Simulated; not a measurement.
Which YAML input does this script hand to the engine? (the DFT code, driven from Python)

The script, `zncdse2.py`:
```python
"""Zone-centre and zone-boundary phonons of ZnCdSe2 by linear response."""

from pathlib import Path
import warnings

import dft as az
from ase import Atoms
import numpy as np


def main() -> None:
    warnings.simplefilter("ignore", az.DeckWarning)

    atoms = Atoms(
        ["Zn", "Cd", "Se", "Se"],
        scaled_positions=[
            (0.499804, 0.499804, 0.499804),
            (0.000828, 0.000828, 0.000828),
            (0.130346, 0.130346, 0.130346),
            (0.619022, 0.619022, 0.619022),
        ],
        cell=[
            (2.112477, 1.219639, 6.916836),
            (-2.112477, 1.219639, 6.916836),
            (0.0, -2.439278, 6.916836),
        ],
        pbc=True,
    )
    structure = az.Crystal.from_ase(atoms)

    job = structure.calculation()
    job = job.functional("pbesol")
    job = job.basis(19 * az.Ha)
    job = job.occupations(az.OccupationsMethod.FIXED).kpoints(6, 6, 6)
    job = job.phonons("dfpt", dielectric=True, lo_to_directions=[(1, 1, 1)])
    done = job.run(threads=1, backend="cpu", runs_dir="runs")
    ph = done.phonons

    print("Gamma modes (1/cm):", " ".join(f"{w:.1f}" for w in ph.gamma_omega_inv_cm))
    print("in meV:", " ".join(f"{w * 0.1239842:.2f}" for w in ph.gamma_omega_inv_cm))
    field = done.phonons_dielectric
    print("eps_inf diagonal:", np.round(np.diag(field.eps_inf), 3))
    for site, z in zip(done.lattice.sites, field.zstar_e):
        print(f"Born charge {site.symbol:2s}", np.round(np.diag(z), 3) + 0.0)
    rows = (Path(done.output_folder) / "results" / "optical_modes.tsv").read_text().splitlines()
    for line in rows:
        if not line.startswith("#"):
            print("  ".join(f"{float(v):.3f}" for v in line.split()[:8]))


if __name__ == "__main__":
    main()
```

```console
$ python zncdse2.py
RunWarning: field response: ε∞ stands inside a basis, on 8×8×8 points; the force constants stand on the 6×6×6 k-mesh, whose period is 8.64 times the interband length at k = (0.0000, 0.0000, 0.0000), direct gap 0.510 eV, under 14: take them and everything [...]
Gamma modes (1/cm): 0.0 0.0 0.0 46.2 46.2 137.1 158.3 158.3 164.4 168.5 168.5 191.1
in meV: 0.00 0.00 0.00 5.73 5.73 17.00 19.63 19.63 20.38 20.89 20.89 23.70
eps_inf diagonal: [8.277 8.277 8.207]
Born charge Zn [2.269 2.269 2.07 ]
Born charge Cd [2.202 2.202 2.378]
Born charge Se [-2.355 -2.355 -2.039]
Born charge Se [-2.117 -2.117 -2.409]
0.000  0.000  0.000  46.233  2.000  0.007  0.000  0.000
0.000  0.000  0.000  137.115  1.000  0.681  0.000  0.000
0.000  0.000  0.000  158.346  2.000  8.251  0.179  -0.000
0.000  0.000  0.000  164.374  1.000  2.375  0.000  -0.000
0.000  0.000  0.000  168.452  2.000  3.224  0.070  0.000
0.000  0.000  0.000  191.117  1.000  2.527  0.000  0.000
0.000  0.000  1.000  46.233  2.000  0.007  0.000  -0.000
0.000  0.000  1.000  139.911  1.000  0.143  0.000  -0.000
0.000  0.000  1.000  158.346  2.000  8.251  0.179  0.000
0.000  0.000  1.000  168.452  2.000  3.224  0.070  0.000
0.000  0.000  1.000  173.736  1.000  0.555  0.000  -0.000
0.000  0.000  1.000  214.837  1.000  4.886  0.000  -0.000
```
(Warnings from the package without file and line, shortened.)

`input.yaml`:
```yaml
crystal:
  lattice:
    - [2.112477, 1.219639, 6.916836]
    - [-2.112477, 1.219639, 6.916836]
    - [0.0, -2.439278, 6.916836]
  atoms:
    - { symbol: Zn, position: [0.4998040000000001, 0.499804, 0.499804] }
    - { symbol: Cd, position: [0.0008280000000000001, 0.0008280000000000001, 0.000828] }
    - { symbol: Se, position: [0.130346, 0.130346, 0.130346] }
    - { symbol: Se, position: [0.619022, 0.619022, 0.619022] }
basis:
  ecutwfc: 517.016338673772
kpoints:
  mp_grid:
    grid: [6, 6, 6]
hamiltonian:
  xc: pbesol
scf:
  occupations:
    method: fixed
phonons:
  method: dfpt
  dielectric: true
  lo_to_directions:
    - [1.0, 1.0, 1.0]
```

The cell isn't relaxed first, so the values belong to this volume. The mesh doesn't settle the field response to the digits printed. This cell is a computed structure, which may not be the phase found in nature. The structure is taken as given; imaginary modes can come from an unrelaxed or unstable start. The script silences the warnings on its input, which a real study should read. The whole script took 18 min on 1 thread of Arm Neoverse V2, with other jobs on the host, peak memory 2.1 GiB.
